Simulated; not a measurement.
**Relaxing W₁₄S₂₇Cl**

Level of theory: DFT PBE+D3(BJ), scalar-relativistic, plane waves, PAW. Run with 420 eV cutoff, 2×2×2 k-mesh, Gaussian smearing of 0.01 eV, collinear spin.

What was changed: Cl on a S site (Wyckoff letter f), charge +0, atoms relaxed at the host's cell.

Spin-orbit coupling is left out, which matters for the bands and energies of heavy elements. The starting moments were lost, and the run ended without a moment.

In a supercell of 42 atoms the defect feels its periodic images.

Command:

```bash
dft run input.yaml --threads 4 --pin off --max-ram 10240MiB --backend cpu --events-out ev --progress --plain --runs-dir out
```

Input:

```yaml
crystal:
  lattice:
    - [7.8852666567, 2.731536496, 0.0]
    - [-1.5770533314, -8.1946094884, 0.0]
    - [0.0, 0.0, -12.1445021927]
  atoms:
    - { symbol: W, position: [0.0952380952, 0.4761904762, 0.25] }
    - { symbol: W, position: [0.5238095238, 0.619047619, 0.25] }
    - { symbol: W, position: [0.2380952381, 0.1904761905, 0.25] }
    - { symbol: W, position: [0.9523809524, 0.7619047619, 0.25] }
    - { symbol: W, position: [0.6666666667, 0.3333333333, 0.25] }
    - { symbol: W, position: [0.380952381, 0.9047619048, 0.25] }
    - { symbol: W, position: [0.8095238095, 0.0476190476, 0.25] }
    - { symbol: W, position: [0.3333333333, 0.6666666667, 0.75], spin: 0.25 }
    - { symbol: W, position: [0.7619047619, 0.8095238095, 0.75] }
    - { symbol: W, position: [0.4761904762, 0.380952381, 0.75] }
    - { symbol: W, position: [0.1904761905, 0.9523809524, 0.75] }
    - { symbol: W, position: [0.9047619048, 0.5238095238, 0.75], spin: 0.25 }
    - { symbol: W, position: [0.619047619, 0.0952380952, 0.75] }
    - { symbol: W, position: [0.0476190476, 0.2380952381, 0.75], spin: 0.25 }
    - { symbol: Cl, position: [0.0952380952, 0.4761904762, 0.8796650579], spin: 0.25 }
    - { symbol: S, position: [0.5238095238, 0.619047619, 0.8796650579] }
    - { symbol: S, position: [0.2380952381, 0.1904761905, 0.8796650579] }
    - { symbol: S, position: [0.9523809524, 0.7619047619, 0.8796650579] }
    - { symbol: S, position: [0.6666666667, 0.3333333333, 0.8796650579] }
    - { symbol: S, position: [0.380952381, 0.9047619048, 0.8796650579] }
    - { symbol: S, position: [0.8095238095, 0.0476190476, 0.8796650579] }
    - { symbol: S, position: [0.3333333333, 0.6666666667, 0.3796650579] }
    - { symbol: S, position: [0.7619047619, 0.8095238095, 0.3796650579] }
    - { symbol: S, position: [0.4761904762, 0.380952381, 0.3796650579] }
    - { symbol: S, position: [0.1904761905, 0.9523809524, 0.3796650579] }
    - { symbol: S, position: [0.9047619048, 0.5238095238, 0.3796650579] }
    - { symbol: S, position: [0.619047619, 0.0952380952, 0.3796650579] }
    - { symbol: S, position: [0.0476190476, 0.2380952381, 0.3796650579] }
    - { symbol: S, position: [0.0952380952, 0.4761904762, 0.6203349421] }
    - { symbol: S, position: [0.5238095238, 0.619047619, 0.6203349421] }
    - { symbol: S, position: [0.2380952381, 0.1904761905, 0.6203349421] }
    - { symbol: S, position: [0.9523809524, 0.7619047619, 0.6203349421] }
    - { symbol: S, position: [0.6666666667, 0.3333333333, 0.6203349421] }
    - { symbol: S, position: [0.380952381, 0.9047619048, 0.6203349421] }
    - { symbol: S, position: [0.8095238095, 0.0476190476, 0.6203349421] }
    - { symbol: S, position: [0.3333333333, 0.6666666667, 0.1203349421] }
    - { symbol: S, position: [0.7619047619, 0.8095238095, 0.1203349421] }
    - { symbol: S, position: [0.4761904762, 0.380952381, 0.1203349421] }
    - { symbol: S, position: [0.1904761905, 0.9523809524, 0.1203349421] }
    - { symbol: S, position: [0.9047619048, 0.5238095238, 0.1203349421] }
    - { symbol: S, position: [0.619047619, 0.0952380952, 0.1203349421] }
    - { symbol: S, position: [0.0476190476, 0.2380952381, 0.1203349421] }
  host:
    lattice:
      - [3.1541066627, 0.0, 0.0]
      - [-1.5770533313, 2.7315364961, 0.0]
      - [0.0, 0.0, 12.1445021927]
    atoms:
      - { symbol: W, position: [0.3333333333, 0.6666666667, 0.75] }
      - { symbol: W, position: [0.6666666667, 0.3333333333, 0.25] }
      - { symbol: S, position: [0.3333333333, 0.6666666667, 0.1203349421] }
      - { symbol: S, position: [0.6666666667, 0.3333333333, 0.6203349421] }
      - { symbol: S, position: [0.3333333333, 0.6666666667, 0.3796650579] }
      - { symbol: S, position: [0.6666666667, 0.3333333333, 0.8796650579] }
basis:
  ecutwfc: 420
  xc_grid: 2
kpoints:
  mp_grid: { grid: [2, 2, 2], shift: [0.0, 0.0, 0.0] }
hamiltonian:
  xc: pbe
  dispersion: d3bj
scf:
  occupations: { method: gaussian, width: 0.01 }
output:
  forces: true
  stress: false
  eigenvalues: true
  populations: true
  charged_corrections:
    defect_position: [0.0952381, 0.47619048, 0.87966506]
    epsilon: [[14.1706, 0.0, 0.0], [0.0, 14.1706, 0.0], [0.0, 0.0, 6.6541]]
  write_density: true
  write_potential: true
  elf: true
  volumetric_format: npy
magnetization:
  spin_polarized: true
relax:
  adjacent_minimum: "off"
  f_tol: 0.025
  max_steps: 45
```

F is the free energy.

Steps:

```csv
step,F − F(1) (eV),largest force component (eV/Å)
1,0.0000,1.665
2,-0.1135,0.351
3,-0.1466,0.144
4,-0.1108,0.835
5,-0.1522,0.023
```

Relaxed structure:

```xyz
42
Lattice="7.8853 2.7315 0.0000 -1.5771 -8.1946 0.0000 0.0000 0.0000 -12.1445" Properties=species:S:1:pos:R:3 pbc="T T T"
W     0.0000   -3.6420   -3.0390
W     3.1501   -3.6400   -3.0400
W     1.5799   -0.9135   -3.0390
W     6.3120   -3.6396   -3.0400
W     4.7324   -0.9065   -3.0390
W     1.5730   -6.3745   -3.0390
W     6.3085    1.8166   -3.0400
W     1.5660   -4.5550   -9.0934
W     4.7312   -4.5526   -9.0996
W     3.1310   -1.8269   -9.0961
W     0.0065   -7.2612   -9.0961
W     6.3116   -1.8103   -9.0934
W     4.7478    0.8935   -9.0961
W     0.0076   -1.8294   -9.0934
Cl    0.0000   -3.6420  -10.8363
S     3.1508   -3.6469  -10.6726
S     1.5764   -0.8901  -10.6769
S     6.3057   -3.6368  -10.6726
S     4.7138   -0.9212  -10.6769
S     1.5950   -6.3833  -10.6769
S     6.3141    1.8206  -10.6726
S     1.5748   -4.5526   -4.6163
S     4.7312   -4.5526   -4.6106
S     3.1568   -1.8206   -4.6160
S    -0.0010   -7.2867   -4.6160
S     6.3093   -1.8191   -4.6163
S     4.7294    0.9126   -4.6160
S     0.0011   -1.8230   -4.6163
S     0.0000   -3.6420   -7.5181
S     3.1460   -3.6586   -7.5234
S     1.5597   -0.8989   -7.5213
S     6.2979   -3.6268   -7.5234
S     4.7298   -0.9313   -7.5213
S     1.5958   -6.3643   -7.5213
S     6.3266    1.8223   -7.5234
S     1.5779   -4.5542   -1.4646
S     4.7312   -4.5526   -1.4675
S     3.1559   -1.8208   -1.4616
S    -0.0007   -7.2858   -1.4616
S     6.3064   -1.8210   -1.4646
S     4.7301    0.9120   -1.4616
S     0.0010   -1.8195   -1.4646
```

The run converged. It took 4 min on 4 threads of Oxide Virtual Turin-like Processor (Zen 5), on a shared host, peak memory 3.5 GiB.